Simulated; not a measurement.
# Calculated with an electronic-structure code: ZrRu₂, relaxation

The input file (plane waves):

```yaml
crystal:
  lattice:
    - [5.214126, 0.0, 0.0]
    - [-2.607063, 4.515569, 0.0]
    - [0.0, 0.0, 8.630033]
  atoms:
    - { symbol: Zr, position: [0.3333, 0.6667, 0.058] }
    - { symbol: Zr, position: [0.6666, 0.3333, 0.558] }
    - { symbol: Zr, position: [0.3333, 0.6667, 0.442] }
    - { symbol: Zr, position: [0.6667, 0.3334, 0.942] }
    - { symbol: Ru, position: [0.833, 0.666, 0.25] }
    - { symbol: Ru, position: [0.167, 0.833, 0.75] }
    - { symbol: Ru, position: [0.334, 0.167, 0.25] }
    - { symbol: Ru, position: [0.167, 0.334, 0.75] }
    - { symbol: Ru, position: [0.833, 0.167, 0.25] }
    - { symbol: Ru, position: [0.666, 0.833, 0.75] }
    - { symbol: Ru, position: [0.0, 0.0, 0.0] }
    - { symbol: Ru, position: [0.0, 0.0, 0.5] }
  symmetry: { tolerance: 0.0003 }
kpoints:
  mp_grid: { grid: [8, 8, 4], shift: [0, 0, 0] }
magnetization:
  spin_polarized: false
scf:
  occupations: { method: fermi_dirac }
  lower_state_search: "off"
hamiltonian:
  pseudopotentials: { kind: paw }
  xc: pbe
basis:
  ecutwfc: 420
  fft_grid_basis: typed
relax:
  max_steps: 40
  cell: { p_target: 0.0 }
output:
  forces: true
  stress: true
  eigenvalues: true
  bader: true
  populations: true
  elf: true
  write_potential: true
  volumetric_format: npy
  dos:
    e_range: [-12, 8]
    de: 0.05
    projected: { site_lists: { Ru: [Ru], Zr: [Zr] } }
checkpoint:
  read: saved_state
```

Launch command:

```bash
dft run input.yaml --threads 2 --pin off --max-ram 2560MiB --backend cpu --events-out ev --progress --plain --runs-dir out
```

Origin of the cell: a database entry, scaled a little.

The smearing width isn't typed, so it takes its default of 0.1 eV.

The saved state is a converged single point of the same cell.

Steps («new basis» is an SCF on plane waves selected anew at the same cell):

```
step  ΔF (meV/atom)  max force component (eV/Å)  P (GPa)  volume (Å³)  SCF iterations   step was
   1            0.0                       0.790    -3.88       203.19               6   accepted
   2           29.9                       1.807     9.07       192.23               7   rejected
   3          -20.7                       0.359    -0.31       199.36               9   accepted
   4          -22.0                       0.154    -0.55       199.64               6   accepted
   5          -22.4                       0.006     0.14       198.96               6   accepted
   6          -22.4                       0.002    -0.03       199.11               6   accepted
   7          -22.2                       0.001    -0.02       199.11               9  new basis
```

Step 1, with forces in eV/Å:

```xyz
12
Lattice="5.214 0.000 0.000 -2.607 4.516 0.000 0.000 0.000 8.630" Properties=species:S:1:pos:R:3:forces:R:3 pbc="T T T" step=1
Zr    0.000    3.010    0.501    0.000    0.000    0.688
Zr    2.607    1.505    4.816    0.000    0.000    0.688
Zr    0.000    3.010    3.814    0.000    0.000   -0.688
Zr    2.607    1.505    8.129    0.000    0.000   -0.688
Ru    2.607    3.007    2.158    0.000   -0.790    0.000
Ru   -1.301    3.761    6.473    0.684   -0.395    0.000
Ru    1.306    0.754    2.158    0.684    0.395    0.000
Ru    0.000    1.508    6.473    0.000    0.790    0.000
Ru    3.908    0.754    2.158   -0.684    0.395    0.000
Ru    1.301    3.761    6.473   -0.684   -0.395    0.000
Ru    0.000    0.000    0.000    0.000    0.000    0.000
Ru    0.000    0.000    4.315    0.000    0.000    0.000
```

Step 3, with forces in eV/Å:

```xyz
12
Lattice="5.187 0.000 0.000 -2.593 4.492 0.000 0.000 0.000 8.558" Properties=species:S:1:pos:R:3:forces:R:3 pbc="T T T" step=3
Zr    0.000    2.994    0.559    0.000    0.000    0.103
Zr    2.593    1.497    4.838    0.000    0.000    0.103
Zr    0.000    2.994    3.720    0.000    0.000   -0.103
Zr    2.593    1.497    7.999    0.000    0.000   -0.103
Ru    2.593    2.966    2.139    0.000   -0.359    0.000
Ru   -1.272    3.729    6.418    0.311   -0.179    0.000
Ru    1.322    0.763    2.139    0.311    0.179    0.000
Ru    0.000    1.526    6.418    0.000    0.359    0.000
Ru    3.865    0.763    2.139   -0.311    0.179    0.000
Ru    1.272    3.729    6.418   -0.311   -0.179    0.000
Ru    0.000    0.000    0.000    0.000    0.000    0.000
Ru    0.000    0.000    4.279    0.000    0.000    0.000
```

Step 4, with forces in eV/Å:

```xyz
12
Lattice="5.180 0.000 0.000 -2.590 4.486 0.000 0.000 0.000 8.591" Properties=species:S:1:pos:R:3:forces:R:3 pbc="T T T" step=4
Zr    0.000    2.991    0.582    0.000    0.000   -0.057
Zr    2.590    1.495    4.877    0.000    0.000   -0.057
Zr    0.000    2.991    3.714    0.000    0.000    0.057
Zr    2.590    1.495    8.010    0.000    0.000    0.057
Ru    2.590    2.941    2.148    0.000    0.154    0.000
Ru   -1.252    3.714    6.444   -0.134    0.077    0.000
Ru    1.338    0.772    2.148   -0.134   -0.077    0.000
Ru    0.000    1.544    6.444    0.000   -0.154    0.000
Ru    3.842    0.772    2.148    0.134   -0.077    0.000
Ru    1.252    3.714    6.444    0.134    0.077    0.000
Ru    0.000    0.000    0.000    0.000    0.000    0.000
Ru    0.000    0.000    4.296    0.000    0.000    0.000
```

Step 5, with forces in eV/Å:

```xyz
12
Lattice="5.176 0.000 0.000 -2.588 4.483 0.000 0.000 0.000 8.575" Properties=species:S:1:pos:R:3:forces:R:3 pbc="T T T" step=5
Zr    0.000    2.988    0.573    0.000    0.000    0.006
Zr    2.588    1.494    4.861    0.000    0.000    0.006
Zr    0.000    2.988    3.714    0.000    0.000   -0.006
Zr    2.588    1.494    8.002    0.000    0.000   -0.006
Ru    2.588    2.945    2.144    0.000   -0.003    0.000
Ru   -1.257    3.714    6.431    0.002   -0.001    0.000
Ru    1.331    0.769    2.144    0.002    0.001    0.000
Ru    0.000    1.537    6.431    0.000    0.003    0.000
Ru    3.845    0.769    2.144   -0.002    0.001    0.000
Ru    1.257    3.714    6.431   -0.002   -0.001    0.000
Ru    0.000    0.000    0.000    0.000    0.000    0.000
Ru    0.000    0.000    4.287    0.000    0.000    0.000
```

Step 7, with forces in eV/Å:

```xyz
12
Lattice="5.179 0.000 0.000 -2.589 4.485 0.000 0.000 0.000 8.573" Properties=species:S:1:pos:R:3:forces:R:3 pbc="T T T" step=7
Zr    0.000    2.990    0.573    0.000    0.000    0.001
Zr    2.589    1.495    4.860    0.000    0.000    0.001
Zr    0.000    2.990    3.713    0.000    0.000   -0.001
Zr    2.589    1.495    8.000    0.000    0.000   -0.001
Ru    2.589    2.947    2.143    0.000    0.000    0.000
Ru   -1.257    3.716    6.430    0.000    0.000    0.000
Ru    1.332    0.769    2.143    0.000    0.000    0.000
Ru    0.000    1.538    6.430    0.000    0.000    0.000
Ru    3.846    0.769    2.143    0.000    0.000    0.000
Ru    1.257    3.716    6.430    0.000    0.000    0.000
Ru    0.000    0.000    0.000    0.000    0.000    0.000
Ru    0.000    0.000    4.287    0.000    0.000    0.000
```

* Free energy lowered by: 22.2 meV/atom
* Volume change: -2.01 %
* Final pressure: -0.02 GPa
* Relaxation steps listed: 7
* Formation energy (elements under the same functional, gases as molecules, uncorrected): -0.372 eV/atom
* Gap on the mesh: none (metal)

Caveats: no moments, though an odd count or open d shells may carry them; the relaxation held the start's symmetry, so the end may be a saddle point.

Time: 230 s of wall time on 2 CPU thread(s) of a shared host, from a saved density.
